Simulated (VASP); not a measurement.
# ZrO2 (Fm-3m) in VASP: notebook

Runs on ZrO2. Level: PBE. Tasks: single point.

All numbers are computed with VASP 6.6.1; they aren't measurements. Logs are shortened: lines on timing, memory, paths and dates and some standing lists are left out, and cuts for length are marked.

**1. The structure**

Symmetry: Fm-3m, No. 225, cubic system. The conventional cell has a = 5.090 Å, b = 5.090 Å, c = 5.090 Å, α = 90.00°, β = 90.00°, γ = 90.00°. Zr (site symmetry m-3m) has 8 O at 2.20 Å as nearest neighbours. Around O (site symmetry -43m) lie 4 Zr at 2.20 Å.

Measurements of this composition are mostly on another form, of space group No. 14.

**2. Single point, PBE**

INCAR reads:

```
PREC = Accurate
ENCUT = 500
EDIFF = 1E-6
ISMEAR = 0
SIGMA = 0.02
LREAL = False
LASPH = True
NELM = 80
ALGO = Normal
ISIF = 2
LWAVE = False
LCHARG = False
GGA = PE
```

KPOINTS reads:

```
regular mesh
0
Gamma
  5 5 5
```

POSCAR reads:

```
ZrO2
1.0
    0.0000000000      2.5450727058      2.5450727058
    2.5450727058      0.0000000000      2.5450727058
    2.5450727058      2.5450727058      0.0000000000
Zr O
1 2
Direct
    0.0000000000      0.0000000000      0.0000000000
    0.7500000000      0.7500000000      0.7500000000
    0.2500000000      0.2500000000      0.2500000000
```

Potentials or basis: VASP PAW PBE potentials, release 64 (Zr_sv_GW, O_GW).

Run with:

```bash
$ cat potpaw_PBE.64/Zr_sv_GW/POTCAR potpaw_PBE.64/O_GW/POTCAR > POTCAR
$ mpirun -np 1 vasp_std > vasp.out
```

OUTCAR:

```text
PREC = Accurate
   ENCUT = 500
   EDIFF = 1E-6
   ISMEAR = 0
   LREAL = False
   LASPH = True
   NELM = 80
   ISIF = 2
   GGA = PE

 ion  position               nearest neighbor table
   1  0.000  0.000  0.000-   2 2.20   2 2.20   2 2.20   2 2.20   3 2.20   3 2.20   3 2.20   3 2.20

   2  0.750  0.750  0.750-   1 2.20   1 2.20   1 2.20   1 2.20
   3  0.250  0.250  0.250-   1 2.20   1 2.20   1 2.20   1 2.20

  LATTYP: Found a face centered cubic cell.
 ALAT       =     5.0901454116

  Lattice vectors:

 A1 = (   0.0000000000,   2.5450727058,   2.5450727058)
 A2 = (   2.5450727058,   0.0000000000,   2.5450727058)
 A3 = (   2.5450727058,   2.5450727058,   0.0000000000)

Analysis of symmetry for initial positions (statically):
=====================================================================
 Subroutine PRICEL returns:
 Original cell was already a primitive cell.

 Routine SETGRP: Setting up the symmetry group for a
 face centered cubic supercell.

 Subroutine GETGRP returns: Found 48 space group operations
 (whereof 48 operations were pure point group operations)
 out of a pool of 48 trial point group operations.

The static configuration has the point symmetry O_h .

Analysis of symmetry for dynamics (positions and initial velocities):
=====================================================================
 Subroutine PRICEL returns:
 Original cell was already a primitive cell.

 Routine SETGRP: Setting up the symmetry group for a
 face centered cubic supercell.

 Subroutine GETGRP returns: Found 48 space group operations
 (whereof 48 operations were pure point group operations)
 out of a pool of 48 trial point group operations.

The dynamic configuration has the point symmetry O_h .

 Subroutine INISYM returns: Found 48 space group operations
 (whereof 48 operations are pure point group operations),
 and found     1 'primitive' translations

----------------------------------------------------------------------------------------

                                     Primitive cell

  volume of cell :      32.9709

  direct lattice vectors                    reciprocal lattice vectors
     0.000000000  2.545072706  2.545072706    -0.196458042  0.196458042  0.196458042
     2.545072706  0.000000000  2.545072706     0.196458042 -0.196458042  0.196458042
     2.545072706  2.545072706  0.000000000     0.196458042  0.196458042 -0.196458042

  length of vectors
     3.599276338  3.599276338  3.599276338     0.340275310  0.340275310  0.340275310

  position of ions in fractional coordinates (direct lattice)
     0.000000000  0.000000000  0.000000000
     0.750000000  0.750000000  0.750000000
     0.250000000  0.250000000  0.250000000

  ion indices of the primitive-cell ions
   primitive index   ion index
                 1           1
                 2           2
                 3           3

----------------------------------------------------------------------------------------

 KPOINTS: regular mesh

Automatic generation of k-mesh.
 Grid dimensions read from file:
 generate k-points for:    5    5    5

 Generating k-lattice:

  Cartesian coordinates                     Fractional coordinates (reciprocal lattice)
    -0.039291608  0.039291608  0.039291608     0.200000000  0.000000000  0.000000000
     0.039291608 -0.039291608  0.039291608     0.000000000  0.200000000  0.000000000
     0.039291608  0.039291608 -0.039291608     0.000000000  0.000000000  0.200000000

  Length of vectors
     0.068055062  0.068055062  0.068055062

  Shift w.r.t. Gamma in fractional coordinates (k-lattice)
     0.000000000  0.000000000  0.000000000

 Subroutine IBZKPT returns following result:
 ===========================================

 Found     10 irreducible k-points:

 Following reciprocal coordinates:
            Coordinates               Weight
  0.000000  0.000000  0.000000      1.000000
  0.200000  0.000000  0.000000      8.000000
  0.400000  0.000000  0.000000      8.000000
  0.200000  0.200000  0.000000      6.000000
  0.400000  0.200000  0.000000     24.000000
 -0.400000  0.200000  0.000000     24.000000
 -0.200000  0.200000  0.000000     12.000000
  0.400000  0.400000  0.000000      6.000000
 -0.400000  0.400000  0.000000     12.000000
 -0.400000  0.400000  0.200000     24.000000
   k-points           NKPTS =     10   k-points in BZ     NKDIM =     10   number of bands    NBANDS=     16
   number of dos      NEDOS =    301   number of ions     NIONS =      3
   total plane-waves  NPLWV =  21952
   dimension x,y,z NGX =    28 NGY =   28 NGZ =   28
   dimension x,y,z NGXF=    56 NGYF=   56 NGZF=   56
   ions per type =               1   2
   NGX,Y,Z   is equivalent  to a cutoff of  12.93, 12.93, 12.93 a.u.
   NGXF,Y,Z  is equivalent  to a cutoff of  25.87, 25.87, 25.87 a.u.
 SYSTEM =  unknown system
   PREC   = accura    normal or accurate (medium, high low for compatibility)
   ISTART =      0    job   : 0-new  1-cont  2-samecut
   ICHARG =      2    charge: 1-file 2-atom 10-const
   ISPIN  =      1    spin polarized calculation?
   LNONCOLLINEAR =      F non collinear calculations
   LSORBIT =      F    spin-orbit coupling
   LASPH  =      T    aspherical Exc in radial PAW
   ENCUT  =  500.0 eV  36.75 Ry    6.06 a.u.   6.56  6.56  6.56*2*pi/ulx,y,z
   NELM   =     80;   NELMIN=  2; NELMDL= -5     # of ELM steps
   EDIFF  = 0.1E-05   stopping-criterion for ELM
   LREAL  =      F    real-space projection
   EDIFFG = 0.1E-04   stopping-criterion for IOM
   NSW    =      0    number of steps for IOM
   IBRION =     -1    ionic relax: 0-MD 1-quasi-New 2-CG
   NFREE  =      0    steps in history (QN), initial steepest desc. (CG)
   ISIF   =      2    stress and relaxation
   ISYM   =      2    0-nonsym 1-usesym 2-fastsym
   POTIM  = 0.5000    time-step for ionic-motion
   TEBEG  =    0.0;   TEEND  =   0.0 temperature during run
   PSTRESS=    0.0 pullay stress
   NELECT =      24.0000    total number of electrons
   NUPDOWN=      -1.0000    fix difference up-down
   EMIN   =  10.00;   EMAX   =-10.00  energy-range for DOS
   EFERMI =   0.00;   METHOD = LEGACY
   ISMEAR =     0;   SIGMA  =   0.02  broadening in eV -4-tet -1-fermi 0-gaus
   EFERMI_NEDOS =   21; number of points for ismear=-14 and -15
   IALGO  =     38    algorithm
   IMIX   =      4    mixing-type and parameters
     AMIX     =   0.40;   BMIX     =  1.00
     AMIX_MAG =   1.60;   BMIX_MAG =  1.00
  volume/ion in A,a.u.               =      10.99        74.17
  Fermi-wavevector in a.u.,A,eV,Ry     =   1.472657  2.782919 29.507224  2.168720
  Thomas-Fermi vector in A             =   2.587645
   LORBIT       =      0    0 simple, 1 ext, 2 COOP (PROOUT), +10 PAW based schemes
   GGA     = PE    functional components
   LHFCALC =     F    Hartree Fock is set to
   AEXX    =    0.0000 exact exchange contribution
   IVDW    =     0    specifies the selected vdW correction
   LEPSILON=     F    determine dielectric tensor
   LRPA    =     F    only Hartree local field effects (RPA)
 non-spin polarized calculation
 Gauss-broadening in eV      SIGMA  =   0.02
  energy-cutoff  :      500.00
  volume of cell :       32.97
 maximum number of plane-waves:       869
 NGX is ok and might be reduce to    28
   NGX = 13   NGY = 13   NGZ = 13

 number of electron      23.9999992 magnetization

 Free energy of the ion-electron system (eV)
  ---------------------------------------------------
  ext. energy  EPLUGINS =         0.00000000
  ---------------------------------------------------
  free energy    TOTEN  =       -30.36119196 eV

  energy without entropy =      -30.36119196  energy(sigma->0) =      -30.36119196

 E-fermi :   7.0459     XC(G=0): -11.7841

 val. band max:        6.9320543339   @ k =  -0.4000   0.4000   0.0000
 cond. band min:      10.4861392838   @ k =   0.0000   0.0000   0.0000
 fundamental gap:      3.5540849499
 Fermi energy:         7.0459355561

 k-point     1 :       0.0000    0.0000    0.0000
  band No.  band energies     occupation
      1     -40.9504      2.00000
      2     -18.7768      2.00000
      3     -18.7768      2.00000
      4     -18.7768      2.00000
      5     -11.0774      2.00000
      6      -8.5200      2.00000
[... 8 lines left out ...]
     15      13.7086      0.00000
     16      16.4958      0.00000

 k-point     2 :       0.2000    0.0000    0.0000
  band No.  band energies     occupation
      1     -40.9337      2.00000
      2     -19.0321      2.00000
      3     -18.8009      2.00000
      4     -18.8009      2.00000
      5     -10.5836      2.00000
      6      -8.8521      2.00000
[... 8 lines left out ...]
     15      14.2535      0.00000
     16      15.9093      0.00000

 k-point     3 :       0.4000    0.0000    0.0000
  band No.  band energies     occupation
      1     -40.9076      2.00000
      2     -19.4008      2.00000
      3     -18.8400      2.00000
      4     -18.8400      2.00000
      5     -10.1173      2.00000
      6      -8.9488      2.00000
[... 8 lines left out ...]
     15      13.2445      0.00000
     16      15.6053      0.00000

 k-point     4 :       0.2000    0.2000    0.0000
  band No.  band energies     occupation
      1     -40.9285      2.00000
      2     -19.0589      2.00000
      3     -18.8374      2.00000
      4     -18.8374      2.00000
      5     -10.3776      2.00000
      6      -8.9955      2.00000
[... 8 lines left out ...]
     15      15.1707      0.00000
     16      15.3862      0.00000
[... 58 lines left out ...]
 k-point     8 :       0.4000    0.4000    0.0000
  band No.  band energies     occupation
      1     -40.8930      2.00000
      2     -19.4525      2.00000
      3     -18.9339      2.00000
      4     -18.9339      2.00000
      5      -9.6323      2.00000
      6      -9.1798      2.00000
[... 8 lines left out ...]
     15      13.5735      0.00000
     16      14.4771      0.00000

 k-point     9 :      -0.4000    0.4000    0.0000
  band No.  band energies     occupation
      1     -40.8880      2.00000
      2     -19.4170      2.00000
      3     -19.0767      2.00000
      4     -18.9282      2.00000
      5      -9.6027      2.00000
      6      -9.0793      2.00000
[... 8 lines left out ...]
     15      13.1530      0.00000
     16      13.9555      0.00000

 k-point    10 :      -0.4000    0.4000    0.2000
  band No.  band energies     occupation
      1     -40.8910      2.00000
      2     -19.3229      2.00000
      3     -19.1266      2.00000
      4     -18.9247      2.00000
      5      -9.4083      2.00000
      6      -9.3355      2.00000
[... 8 lines left out ...]
     15      13.5452      0.00000
     16      13.7871      0.00000

------------------------ aborting loop because EDIFF is reached ----------------------------------------

  FORCE on cell =-STRESS in cart. coord.  units (eV):
  Direction    XX          YY          ZZ          XY          YZ          ZX
  --------------------------------------------------------------------------------------
  -------------------------------------------------------------------------------------
  Total        0.5336597      0.5336597      0.5336597      0.0000000      0.0000000     -0.0000000
  in kB       25.9325009     25.9325009     25.9325009      0.0000000      0.0000000     -0.0000000
  external PRESSURE =      25.9325009 kB  Pullay stress =       0.0000000 kB

 VOLUME and BASIS-vectors are now :
 -----------------------------------------------------------------------------
  energy-cutoff  :      500.00
  volume of cell :       32.97
      direct lattice vectors                 reciprocal lattice vectors
     0.000000000  2.545072706  2.545072706    -0.196458042  0.196458042  0.196458042
     2.545072706  0.000000000  2.545072706     0.196458042 -0.196458042  0.196458042
     2.545072706  2.545072706  0.000000000     0.196458042  0.196458042 -0.196458042

 POSITION                                       TOTAL-FORCE (eV/Angst)
 -----------------------------------------------------------------------------------
      0.00000      0.00000      0.00000         0.000000      0.000000      0.000000
      3.81761      3.81761      3.81761         0.000000      0.000000      0.000000
      1.27254      1.27254      1.27254        -0.000000     -0.000000     -0.000000
 -----------------------------------------------------------------------------------
    total drift:                                0.000000      0.000000      0.000000

  FREE ENERGIE OF THE ION-ELECTRON SYSTEM (eV)
  ---------------------------------------------------
  free  energy   TOTEN  =       -30.3611919608 eV

  energy  without entropy=      -30.3611919608  energy(sigma->0) =      -30.36119196
```

It took 6.7 s on 1 thread of Intel Xeon 6975P-C (Granite Rapids), shared host; peak memory 0.16 GiB.

What came out:

* Free energy: -30.3612 eV
* Pressure: 2.6 GPa
* Band gap on the k mesh: 3.55 eV, indirect (least direct gap 3.89 eV)

Levels at points of the mesh, in eV from the valence-band top:
| k point | band 8 | band 9 | band 10 | band 11 | band 12 | band 13 | band 14 | band 15 | band 16 |
| --- | --- | --- | --- | --- | --- | --- | --- | --- | --- |
| (0.00, 0.00, 0.00) | -5.04 | -5.04 | -0.34 | -0.34 | -0.34 | 3.55 | 3.55 | 6.78 | 9.56 |

Caveat: the k mesh is coarse (spacing up to 0.43 Å⁻¹), so the values aren't converged; the cutoff is under 1.25 times the usual one of these potentials, so pressure, stress and relaxed cells hold a basis-set (Pulay) error; an odd mesh through Γ misses points on the zone boundary, where band edges often lie.

**3. Single point, PBE**

INCAR reads:

```
SYSTEM = ZrO2
PREC = Accurate ; ENCUT = 400
EDIFF = 1E-6 ; ISMEAR = 0
SIGMA = 0.02 ; LREAL = .False.
LASPH = .True. ; NELM = 100
ALGO = Normal ; ISIF = 2
LWAVE = .False. ; LCHARG = .False.
GGA = PE
```

KPOINTS reads:

```
Automatic mesh
0
Gamma
  4 4 4
  0 0 0
```

POSCAR is that of step 2.

Potentials or basis: VASP PAW PBE potentials, release 64 (Zr_sv_GW, O_GW).

Run with:

```bash
$ cat potpaw_PBE.64/Zr_sv_GW/POTCAR potpaw_PBE.64/O_GW/POTCAR > POTCAR
$ mpirun -np 1 vasp_std > vasp.out
```

Run time: 5.5 s. Hardware: 1 thread of Intel Xeon Platinum 8488C (Sapphire Rapids), shared host; peak memory 0.13 GiB.

The run converged, but a check on its numbers failed (symmetry, net force, bounds or a known fault of this set-up), so they aren't taken as properties of the crystal.

Caveat: the k mesh is coarse (spacing up to 0.53 Å⁻¹), so the values aren't converged; the cutoff lies under the usual one of these potentials, so the numbers hold a large basis-set error.

**4. Single point, PBE**

INCAR reads:

```
PREC = Accurate
ENCUT = 450
EDIFF = 1E-6
ISMEAR = 0
SIGMA = 0.02
LREAL = False
LASPH = True
NELM = 80
ALGO = Normal
ISIF = 2
LWAVE = False
LCHARG = False
GGA = PE
```

KPOINTS reads:

```
Automatic mesh
0
Gamma
  4 4 4
```

POSCAR is that of step 3.

Run with:

```bash
$ cat potpaw_PBE.64/Zr_sv_GW/POTCAR potpaw_PBE.64/O_GW/POTCAR > POTCAR
$ mpirun -np 1 vasp_std > vasp.out
```

It took 12 s on 1 thread of Intel Xeon Platinum 8375C at 2.90GHz (Ice Lake), shared host; peak memory 0.16 GiB.

The run converged. Its results:

```yaml
Free_energy: -30.3502 eV
Band_gap_on_the_k_mesh: 3.36 eV, indirect (least direct gap 3.80 eV)
```

Levels at points of the mesh, in eV from the valence-band top:
```tsv
k point	band 10	band 11	band 12	band 13	band 14	band 15
(0.00, 0.00, 0.00)	-0.53	-0.53	-0.53	3.36	3.36	6.58
(0.50, 0.00, 0.00)	-2.47	-1.64	-1.64	4.00	4.00	6.09
(0.50, 0.50, 0.00)	-1.51	-1.51	0.00	3.80	4.74	5.83
```

Caveat: the k mesh is coarse (spacing up to 0.53 Å⁻¹), so the values aren't converged; the cutoff is under 1.25 times the usual one of these potentials, so pressure, stress and relaxed cells hold a basis-set (Pulay) error. Expect the measured gap to be larger: semilocal functionals such as PBE lack the derivative discontinuity.
